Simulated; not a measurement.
# SiO2 (Cristobalite) (P4_12_12): settings compared

Aim: see how the results for SiO2 (Cristobalite) move with the level of theory and the settings. Levels: PBE, RPBE+D3(BJ), r2SCAN+rVV10. Tasks: relaxation of cell and atoms, single point.

All numbers are computed with an electronic-structure code; they aren't measurements. Logs are shortened: lines on timing, memory, paths and dates and some standing lists are left out, and cuts for length are marked.

### 1 Starting point

Symmetry: P4_12_12, No. 92, tetragonal system. The conventional cell has a = 4.982 Å, b = 4.982 Å, c = 6.963 Å, α = 90.00°, β = 90.00°, γ = 90.00°. Si (site symmetry 2) is surrounded by 4 O at 1.60 to 1.61 Å. O (site symmetry 1) is surrounded by 2 Si at 1.60 to 1.61 Å.

### 2 Relaxation of cell and atoms, PBE

input.yaml

```yaml
crystal:
  lattice:
    - [4.982, 0.0, 0.0]
    - [0.0, 4.982, 0.0]
    - [0.0, 0.0, 6.963]
  atoms:
    - { symbol: Si, position: [0.79897, 0.20103, 0.75] }
    - { symbol: Si, position: [0.70103, 0.70103, 0.5] }
    - { symbol: Si, position: [0.20103, 0.79897, 0.25] }
    - { symbol: Si, position: [0.29897, 0.29897, 0.0] }
    - { symbol: O, position: [0.10347, 0.23989, 0.82187] }
    - { symbol: O, position: [0.26011, 0.60347, 0.07187] }
    - { symbol: O, position: [0.89653, 0.76011, 0.32187] }
    - { symbol: O, position: [0.73989, 0.39653, 0.57187] }
    - { symbol: O, position: [0.60347, 0.26011, 0.92813] }
    - { symbol: O, position: [0.76011, 0.89653, 0.67813] }
    - { symbol: O, position: [0.39653, 0.73989, 0.42813] }
    - { symbol: O, position: [0.23989, 0.10347, 0.17813] }
hamiltonian:
  xc: pbe
  pseudopotentials: { kind: paw }
kpoints:
  mp_grid: { grid: [6, 6, 4] }
scf:
  occupations: { method: fermi_dirac, width: 0.05 }
output:
  forces: true
  stress: true
  eigenvalues: true
relax:
  f_tol: 0.01
  max_steps: 40
  cell: { stress_tol: 0.05 }
```

Potentials or basis: built-in PAW.

Run with:

```bash
> dft run input.yaml --threads 4 --pin off --max-ram 11264MiB --backend cpu --events-out ev --progress --plain --runs-dir out
```

The program printed:

```text
Warning: RAYON_NUM_THREADS=4 ignored (pool sized by the plan → 4); use --threads N
Engine: dft, aarch64-unknown-linux-gnu
Pseudopotentials: kind: paw
Pseudopotential: Si, paw, valence charge 4, recommended cutoff 420 eV (normal), Si.paw
Pseudopotential: O, paw, valence charge 6, recommended cutoff 420 eV (normal), O.paw
Functional definition: PBE
  parameter kappa = 0.804
  parameter beta = 0.06672455060314922
  exchange = pbe_x(kappa = kappa, mu = beta*pi^2/3)
  correlation = pbe_c(beta = beta)
Crystal: 12 atoms, lattice volume = 172.824 Å³
Basis set: ecut = 420 eV, 3387 PW (Γ), exchange–correlation on 72×72×96 points (8 copies of the dense FFT grid, shifted against one another)
Bands: 44, of which v1, the nominal top of the filled ones, is band 32 counted from 1 (31 counted from 0)
Symmetry: 8 space group operations
Space group: P41212 (ITA 92), of the structure as read, at distance tolerance 5.6e-5 Å
k-points: 30 of 144 (time reversal used)
Non-local potential: Si, projectors of the file, l = 0: 2, l = 1: 2, l = 2: 2
Non-local potential: O, projectors of the file, l = 0: 2, l = 1: 2, l = 2: 1
PAW form: soft (Blöchl's): semilocal exchange-correlation on the pseudo side does not see the compensation charge
PAW one-centre angular grid: Si, 110 points (default); XC on 64 Gauss nodes
PAW one-centre angular grid: O, 110 points (default); XC on 64 Gauss nodes
Initial density: superposition of atomic densities (neutral atoms: chi_scale 0, normalization atom), corrected by the library's trained network
Initial wavefunctions: pseudopotential atomic-orbital guess
Functional: x = pbe(κ = 0.804, μ = 0.2195149727645171), c = pbe(β = 0.06672455060314922)
SCF iter   1: F=—  HF=-7096.245382 eV  |F-HF|=—  |Δ(HF+E_count)|=         —  Δρ=9.91e-4  dr2=4.93e-4  ethr=1.77e-3  ⟨swp⟩=7.0  Hψ=6996  notcnv=0  defer=38
preconditioner: auto → Resta (q_TF=auto, 2.312 Å⁻¹)  ε∞=2.8  [insulator: Δε(μ)=5.756 eV  Ē_g=16.801 eV  σ=0.050 eV  W_gap=1.00  n_scr=36 (ndim 8)  ℏωp=22.6 eV  f_vac=0.232  D(μ)=0.00/eV (n_scr^D=0)  ε∞_Penn≈2.8]
SCF iter   2: F=—  HF=-7096.248471 eV  |F-HF|=—  |Δ(HF+E_count)|=   3.09e-3  Δρ=5.23e-4  dr2=1.39e-4  ethr=7.71e-7  ⟨swp⟩=2.6  Hψ=2574  notcnv=0  defer=70
SCF iter   3: F=—  HF=-7096.249349 eV  |F-HF|=—  |Δ(HF+E_count)|=   8.78e-4  Δρ=2.06e-4  dr2=3.69e-5  ethr=2.17e-7  ⟨swp⟩=2.0  Hψ=2127  notcnv=0  defer=70
SCF iter   4: F=—  HF=-7096.249955 eV  |F-HF|=—  |Δ(HF+E_count)|=   6.06e-4  Δρ=3.89e-5  dr2=1.48e-6  ethr=5.76e-8  ⟨swp⟩=2.0  Hψ=1869  notcnv=0  defer=70
SCF iter   5: F=—  HF=-7096.249957 eV  |F-HF|=—  |Δ(HF+E_count)|=   2.02e-6  Δρ=1.36e-5  dr2=1.94e-7  ethr=2.32e-9  ⟨swp⟩=2.6  Hψ=2325  notcnv=0  defer=70
SCF iter   6: F=-7096.249957 eV  HF=-7096.249957 eV  |F-HF|=5.86e-9  |Δ(HF+E_count)|=   4.48e-7  Δρ=1.37e-6  dr2=2.97e-9  ethr=1.56e-10  ⟨swp⟩=11.4  Hψ=6511  notcnv=0
SCF 1 converged in 6 iterations: F = -7096.249957 eV  dr2 = 2.97e-9
relax step   1: F+E_penalty+E_count = -7096.24995723 eV  Δ(F+E_penalty+E_count) = +0.000e0 eV  max|allowed force component| = 3.904e-1 eV/Å  Δτ_max = 0.0000 Å  P = +6.293 GPa  Ω = 172.824 Å³  (6 SCF iters, dr2 threshold 1.00e-7 eV, accepted)
Crystal: 12 atoms, lattice volume = 176.252 Å³
Basis set: ecut = 420 eV, 3475 PW (Γ), exchange–correlation on 72×72×96 points (8 copies of the dense FFT grid, shifted against one another)
Initial density: handed on by an earlier stage of this run
Initial wavefunctions: those handed on with the density
iter 1 solved again at ethr=4.18e-5 eV; its pass at ethr=3.10e-3 eV (dr2=2.67e-2 eV) is discarded
SCF iter   1: F=—  HF=-7096.335640 eV  |F-HF|=—  |Δ(HF+E_count)|=         —  Δρ=4.12e-3  dr2=2.68e-2  ethr=4.18e-5  ⟨swp⟩=2.0  Hψ=5657  notcnv=0
preconditioner: auto → Resta (q_TF=auto, 2.304 Å⁻¹)  ε∞=2.8  [insulator: Δε(μ)=5.609 eV  Ē_g=16.603 eV  σ=0.050 eV  W_gap=1.00  n_scr=36 (ndim 8)  ℏωp=22.4 eV  f_vac=0.242  D(μ)=0.00/eV (n_scr^D=0)  ε∞_Penn≈2.8]
SCF iter   2: F=—  HF=-7096.327631 eV  |F-HF|=—  |Δ(HF+E_count)|=   8.01e-3  Δρ=1.43e-3  dr2=2.56e-3  ethr=4.18e-5  ⟨swp⟩=2.0  Hψ=2400  notcnv=0
SCF iter   3: F=—  HF=-7096.327022 eV  |F-HF|=—  |Δ(HF+E_count)|=   6.09e-4  Δρ=6.46e-4  dr2=7.40e-4  ethr=4.00e-6  ⟨swp⟩=1.0  Hψ=1320  notcnv=0
SCF iter   4: F=—  HF=-7096.327428 eV  |F-HF|=—  |Δ(HF+E_count)|=   4.06e-4  Δρ=9.93e-5  dr2=1.53e-5  ethr=1.16e-6  ⟨swp⟩=2.7  Hψ=2318  notcnv=0
[... 92 lines left out ...]
SCF iter   3: F=—  HF=-7096.381504 eV  |F-HF|=—  |Δ(HF+E_count)|=   1.51e-4  Δρ=6.16e-6  dr2=4.63e-9  ethr=1.11e-10  ⟨swp⟩=2.0  Hψ=2270  notcnv=0
SCF iter   4: F=-7096.381508 eV  HF=-7096.381508 eV  |F-HF|=6.93e-10  |Δ(HF+E_count)|=   4.34e-6  Δρ=3.86e-7  dr2=1.14e-10  ethr=1.00e-12  ⟨swp⟩=6.4  Hψ=6693  notcnv=0
SCF 10 converged in 4 iterations: F = -7096.381508 eV  dr2 = 1.14e-10
relax step  10: F+E_penalty+E_count = -7096.38150801 eV  Δ(F+E_penalty+E_count) = -1.597e-3 eV  max|allowed force component| = 6.849e-4 eV/Å  Δτ_max = 0.0000 Å  P = +0.007 GPa  Ω = 183.316 Å³  stress off target by 9.71e-3 GPa  SCF on the basis re-selected at this cell (its energy is not comparable with the rows above)  (4 SCF iters)
basis re-selected at this cell: Δ(F+E_penalty+E_count) = -1.597e-3 eV, ΔP = +0.004 GPa vs the last step (what re-selecting the basis moved, of the pressure what is left beyond the Pulay correction that the steps carried, after the strain that the cell walked since its last selection, with what the two solves' SCF thresholds leave and, on support functions, any second-order correction that the steps lacked; it is no measure of the basis error at this ecutwfc). This SCF's stress stands 9.71e-3 GPa from its target on what of the cell is left free (relax.cell.stress_tol is 5.00e-2 GPa) and its largest allowed force component is 6.85e-4 eV/Å (relax.f_tol is 1.00e-2 eV/Å): within both
SCF converged after 4 iterations
Free energy (F): -7096.381508 eV
Harris-Foulkes:  -7096.381508 eV  (|F-HF|=6.93e-10)
Internal energy: -7096.381508 eV  (E = F + TS)
E sigma→0 (E₀):  -7096.381508 eV
Fermi energy:    3.694019 eV
--- Per-component energies (eV) ---
  E_band       = -383.130209
  E_kinetic    = 1605.523076
  E_local      = -4678.279843  (includes V_loc(G=0)·N_el)
  E_nonlocal   = 479.304680
  E_hartree    = 1731.218815
  E_xc         = -815.400732
  E_vxc        = -946.200385  (∫ρ·V_xc dr)
  E_paw        = -3324.566494  (= ΣΔE_a)
  E_vpaw       = -305.936422  (= ΣTr[D̂ρ^β])
  E_aug_tail   = 0.020800  (compensation charges beyond the density's cutoff)
  E_ewald      = -2094.201811
  E_smearing   = -0.000000  (= −TS)
  E_closure    = 0.000000  (closes the sum)
  Σ components = -7096.381508   (vs F -7096.381508, Δ=0.00e0)
--- Forces (eV/Å), atoms counted from 1 ---
  atom   1  Si    -0.00060480     0.00060480     0.00000000
  atom   2  Si     0.00060480     0.00060480    -0.00000000
  atom   3  Si     0.00060480    -0.00060480     0.00000000
  atom   4  Si    -0.00060480    -0.00060480    -0.00000000
  atom   5  O     -0.00044461     0.00016881     0.00068490
  atom   6  O     -0.00016881    -0.00044461     0.00068490
  atom   7  O      0.00044461    -0.00016881     0.00068490
  atom   8  O      0.00016881     0.00044461     0.00068490
  atom   9  O     -0.00044461    -0.00016881    -0.00068490
  atom  10  O     -0.00016881     0.00044461    -0.00068490
  atom  11  O      0.00044461     0.00016881    -0.00068490
  atom  12  O      0.00016881    -0.00044461    -0.00068490
  max |Σ_I F_I| component: 4.01e-18 eV/Å
--- Stress (GPa, compression-positive) ---
        0.005123       0.000000      -0.000000
        0.000000       0.005123      -0.000000
       -0.000000      -0.000000       0.009706
  P = ⅓ Tr σ = 0.0067 GPa (0.067 kbar)
--- Band table (eV; the first three rows and the last of 30) ---
  k-point 0: bands = ["-18.4045", "-17.5428", "-17.5428", "-16.4182", "-16.3904", "-16.3894", "-16.3744", "-16.3744", "-8.6263", "-6.5085", "-6.5085", "-4.8163", "-4.7408", "-4.7408", "-4.2748", "-4.1379", "-1.9357", "-1.9357", "-1.9256", "-1.4226", "-1.3692", "-1.1077", "-0.9174", "-0.8682", "-0.8682", "-0.3780", "-0.3780", "-0.2509", "0.2328", "0.6444", "0.6444", "0.8987", "6.4118", "9.5798", "9.5798", "9.7830", "9.7830", "10.2464", "10.5097", "11.6593", "11.6593", "11.8518", "11.8985", "12.0632"]
  k-point 1: bands = ["-18.3444", "-17.8934", "-17.1564", "-16.5199", "-16.3875", "-16.3874", "-16.3772", "-16.3761", "-8.4512", "-7.2796", "-5.7873", "-4.9185", "-4.7081", "-4.6442", "-4.3683", "-4.2345", "-1.9033", "-1.8779", "-1.8300", "-1.3689", "-1.2997", "-1.0867", "-1.0680", "-0.9329", "-0.9046", "-0.7685", "-0.1240", "0.0623", "0.2820", "0.4693", "0.6013", "0.7880", "6.7429", "8.7004", "9.7541", "10.0190", "10.2844", "10.3673", "10.3857", "11.2959", "11.3505", "11.7214", "11.8842", "12.1559"]
  k-point 2: bands = ["-18.1692", "-18.1692", "-16.7907", "-16.7907", "-16.3825", "-16.3825", "-16.3816", "-16.3816", "-7.9685", "-7.9685", "-5.2379", "-5.2379", "-4.5593", "-4.5593", "-4.4483", "-4.4483", "-1.8488", "-1.8488", "-1.5551", "-1.5551", "-1.1362", "-1.1362", "-1.0174", "-1.0174", "-1.0044", "-1.0044", "0.1575", "0.1575", "0.4019", "0.4019", "0.5082", "0.5082", "7.6031", "7.6031", "10.2383", "10.2383", "10.2551", "10.2551", "10.9482", "10.9482", "11.0046", "11.0046", "12.1802", "12.1802"]
  k-point 29: bands = ["-17.5176", "-17.5176", "-17.5176", "-17.5176", "-16.4320", "-16.4320", "-16.4320", "-16.4320", "-6.5315", "-6.5315", "-6.5315", "-6.5315", "-4.1743", "-4.1743", "-4.1743", "-4.1743", "-1.9891", "-1.9891", "-1.9891", "-1.9891", "-1.2696", "-1.2696", "-1.2696", "-1.2696", "-0.4254", "-0.4254", "-0.4254", "-0.4254", "0.2595", "0.2595", "0.2595", "0.2595", "9.9146", "9.9146", "9.9146", "9.9146", "10.4303", "10.4303", "10.4303", "10.4303", "11.1095", "11.1095", "11.1095", "11.1095"]
--- Relaxed structure (7 steps of the walk, 7 accepted, 3 SCFs on fresh bases) ---
  F+E_penalty+E_count = -7096.38150801 eV   max|allowed force component| = 6.849e-4 eV/Å   (the final SCF, on the basis selected at the relaxed cell)
  cell:  # Å, volume = 183.3162 Å³
    - [5.08234558556871, 1.528778700601594e-33, -5.445476961490283e-18]
    - [1.528778700601594e-33, 5.08234558556871, -6.888359062187479e-34]
    - [-7.610769988530077e-18, -9.627211946648331e-34, 7.0969607384768345]
  atoms:
    - { symbol: Si, position: [0.794062073734036, 0.205937926265964, 0.75] }
    - { symbol: Si, position: [0.705937926265964, 0.705937926265964, 0.5] }
    - { symbol: Si, position: [0.205937926265964, 0.794062073734036, 0.25] }
    - { symbol: Si, position: [0.294062073734036, 0.294062073734036, 6.551375418752079e-20] }
    - { symbol: O, position: [0.09385418532057793, 0.2411042241489473, 0.8255798834618242] }
    - { symbol: O, position: [0.25889577585105267, 0.5938541853205778, 0.07557988346182416] }
    - { symbol: O, position: [0.9061458146794221, 0.7588957758510526, 0.32557988346182415] }
    - { symbol: O, position: [0.7411042241489474, 0.4061458146794221, 0.5755798834618242] }
    - { symbol: O, position: [0.5938541853205778, 0.25889577585105267, 0.9244201165381757] }
    - { symbol: O, position: [0.7588957758510526, 0.9061458146794221, 0.6744201165381757] }
    - { symbol: O, position: [0.4061458146794221, 0.7411042241489474, 0.4244201165381758] }
    - { symbol: O, position: [0.2411042241489473, 0.09385418532057793, 0.17442011653817582] }
```

Run time: 61 s. Hardware: 4 threads of Arm Neoverse V2, shared host; peak memory 0.55 GiB.

What came out:

- Free energy: -7096.3815 eV
- Relaxed volume: 15.28 Å³/atom
- Relaxed cell: a = 5.082 Å, b = 5.082 Å, c = 7.097 Å, α = 90.00°, β = 90.00°, γ = 90.00°
- Space group after relaxing (to 0.05 Å): P4_12_12 (No. 92)
- Energy gained by relaxing: 11.0 meV/atom
- Ionic steps: 10
- Pressure after relaxing: 0.0 GPa
- Band gap on the k mesh: 5.51 eV, direct

Step by step:
| step | energy change (eV) | largest force (eV/Å) | volume (Å³) |
| --- | --- | --- | --- |
| 1 | 0.0000 | 0.4092 | 172.82 |
| 2 | -0.0775 | 0.2132 | 176.25 |
| 3 | -0.0984 | 0.0156 | 179.94 |
| 4 | -0.0981 | 0.0112 | 180.07 |
| 5 | -0.1284 | 0.0114 | 180.07 |
| 6 | -0.1262 | 0.0138 | 181.26 |
| 7 | -0.1222 | 0.0013 | 182.77 |
| 8 | -0.1315 | 0.0013 | 182.77 |
| 9 | -0.1300 | 0.0009 | 183.32 |
| 10 | -0.1316 | 0.0009 | 183.32 |

Final structure:
```xyz
12
Lattice="5.0823 0.0000 0.0000 0.0000 5.0823 0.0000 0.0000 0.0000 7.0970" Properties=species:S:1:pos:R:3 pbc="T T T"
Si    4.0357    1.0466    5.3227
Si    3.5878    3.5878    3.5485
Si    1.0466    4.0357    1.7742
Si    1.4945    1.4945    0.0000
O     0.4770    1.2254    5.8591
O     1.3158    3.0182    0.5364
O     4.6053    3.8570    2.3106
O     3.7665    2.0642    4.0849
O     3.0182    1.3158    6.5606
O     3.8570    4.6053    4.7863
O     2.0642    3.7665    3.0121
O     1.2254    0.4770    1.2379
```

Caveat: the plane-wave basis is chosen anew once the cell has moved, so the energies of steps on either side of that aren't comparable; the pressure holds a Pulay correction of +0.5 GPa for the finite cutoff. Zero-point motion and thermal expansion aren't in these numbers.

### 3 Relaxation of cell and atoms, RPBE+D3(BJ)

input.yaml: that of step 2 with these lines changed.

```diff
@@ -19,4 +19,5 @@
 hamiltonian:
-  xc: pbe
+  xc: rpbe
   pseudopotentials: { kind: paw }
+  dispersion: d3bj
 kpoints:
```

Potentials or basis: built-in PAW.

Run with:

```bash
> dft run input.yaml --threads 4 --pin off --max-ram 11264MiB --backend cpu --events-out ev --progress --plain --runs-dir out
```

The program printed:

```text
Warning: RAYON_NUM_THREADS=4 ignored (pool sized by the plan → 4); use --threads N
[... 4 set-up lines as earlier in the session ...]
Functional definition: RPBE
[... 2 set-up lines as earlier in the session ...]
  exchange = rpbe_x(kappa = kappa, mu = beta*pi^2/3)
[... 1 set-up line as earlier in the session ...]
Crystal: 12 atoms, lattice volume = 172.824 Å³
Basis set: ecut = 420 eV, 3387 PW (Γ), exchange–correlation on 72×72×96 points (8 copies of the dense FFT grid, shifted against one another)
Bands: 44, of which v1, the nominal top of the filled ones, is band 32 counted from 1 (31 counted from 0)
[... 2 set-up lines as earlier in the session ...]
[... 210 lines left out ...]
  k-point 2: bands = ["-16.4377", "-16.4377", "-14.9742", "-14.9742", "-14.5376", "-14.5376", "-14.5116", "-14.5116", "-5.4791", "-5.4791", "-3.1213", "-3.1213", "-2.4984", "-2.4984", "-2.1943", "-2.1943", "-0.1428", "-0.1428", "0.2075", "0.2075", "0.9449", "0.9449", "1.2111", "1.2111", "1.2747", "1.2747", "1.5697", "1.5697", "2.0446", "2.0446", "2.4537", "2.4537", "10.2107", "10.2107", "12.0869", "12.0869", "13.0724", "13.0724", "14.0445", "14.0445", "14.3748", "14.3748", "14.7255", "14.7255"]
  k-point 29: bands = ["-15.6742", "-15.6742", "-15.6742", "-15.6742", "-14.6589", "-14.6589", "-14.6589", "-14.6589", "-4.2726", "-4.2726", "-4.2726", "-4.2726", "-1.8519", "-1.8519", "-1.8519", "-1.8519", "-0.1972", "-0.1972", "-0.1972", "-0.1972", "0.5591", "0.5591", "0.5591", "0.5591", "1.5211", "1.5211", "1.5211", "1.5211", "2.3692", "2.3692", "2.3692", "2.3692", "12.1048", "12.1048", "12.1048", "12.1048", "12.7378", "12.7378", "12.7378", "12.7378", "13.6422", "13.6422", "13.6422", "13.6422"]
--- Relaxed structure (10 steps of the walk, 10 accepted, 3 SCFs on fresh bases) ---
  F+E_penalty+E_count = -7127.89795060 eV   max|allowed force component| = 1.643e-3 eV/Å   (the final SCF, on the basis selected at the relaxed cell)
  cell:  # Å, volume = 149.7906 Å³
    - [4.793086576696465, 1.3565219456042313e-33, 1.4039026496211878e-17]
    - [4.5217398186807706e-34, 4.793086576696465, -2.4978481649205294e-33]
    - [1.962138528565301e-17, -3.491071210827308e-33, 6.520096438450923]
  atoms:
    - { symbol: Si, position: [0.8233159543928829, 0.17668404560711692, 0.7499999999999999] }
    - { symbol: Si, position: [0.676684045607117, 0.676684045607117, 0.49999999999999994] }
    - { symbol: Si, position: [0.17668404560711692, 0.8233159543928829, 0.24999999999999997] }
    - { symbol: Si, position: [0.323315954392883, 0.323315954392883, -4.653255324441855e-19] }
    - { symbol: O, position: [0.15372530084265404, 0.22771947022222255, 0.7951981377140515] }
    - { symbol: O, position: [0.2722805297777774, 0.653725300842654, 0.04519813771405158] }
    - { symbol: O, position: [0.8462746991573461, 0.7722805297777774, 0.29519813771405146] }
    - { symbol: O, position: [0.7277194702222225, 0.3462746991573458, 0.5451981377140515] }
    - { symbol: O, position: [0.653725300842654, 0.2722805297777774, 0.9548018622859483] }
    - { symbol: O, position: [0.7722805297777774, 0.8462746991573461, 0.7048018622859483] }
    - { symbol: O, position: [0.3462746991573458, 0.7277194702222225, 0.45480186228594843] }
    - { symbol: O, position: [0.22771947022222255, 0.15372530084265404, 0.20480186228594843] }
```

Wall time 72 s (4 threads of Arm Neoverse V2, shared host); peak memory 0.54 GiB.

Results:

- Free energy: -7127.8980 eV
- Relaxed volume: 12.48 Å³/atom
- Relaxed cell: a = 4.793 Å, b = 4.793 Å, c = 6.520 Å, α = 90.00°, β = 90.00°, γ = 90.00°
- Space group after relaxing (to 0.05 Å): P4_12_12 (No. 92)
- Energy gained by relaxing: 28.7 meV/atom
- Ionic steps: 13
- Pressure after relaxing: 0.0 GPa
- Band gap on the k mesh: 5.95 eV, direct

Step by step:
```csv
step,energy change (eV),largest force (eV/Å),volume (Å³)
1,0.0000,0.5244,172.82
2,-0.0597,0.4042,173.47
3,-0.1594,0.2232,171.96
4,-0.2197,0.2824,168.01
5,-0.3509,0.0310,156.74
6,-0.3617,0.0503,154.79
7,-0.3697,0.0080,152.96
8,-0.3700,0.0003,152.90
9,-0.3403,0.0005,152.90
10,-0.3538,0.0097,149.75
11,-0.3443,0.0097,149.75
12,-0.3442,0.0018,149.79
13,-0.3443,0.0018,149.79
```

Final structure:
```
Si O
1.0
     4.79309    0.00000    0.00000
     0.00000    4.79309    0.00000
     0.00000    0.00000    6.52010
Si O
4 8
Direct
  0.82332 0.17668 0.75000
  0.67668 0.67668 0.50000
  0.17668 0.82332 0.25000
  0.32332 0.32332 0.00000
  0.15373 0.22772 0.79520
  0.27228 0.65373 0.04520
  0.84627 0.77228 0.29520
  0.72772 0.34627 0.54520
  0.65373 0.27228 0.95480
  0.77228 0.84627 0.70480
  0.34627 0.72772 0.45480
  0.22772 0.15373 0.20480
```

Caveat: the plane-wave basis is chosen anew once the cell has moved, so the energies of steps on either side of that aren't comparable; the pressure holds a Pulay correction of +0.5 GPa for the finite cutoff; the volume moved by -13 % from the deposited cell, more than functionals usually miss; the PAW data sets come from PBE, with cores solved anew for the run's functional, which leaves a small shift of forces and pressure. RPBE gaps usually lie below the measured ones, often by a third to a half.

[end of part 1 of 2]
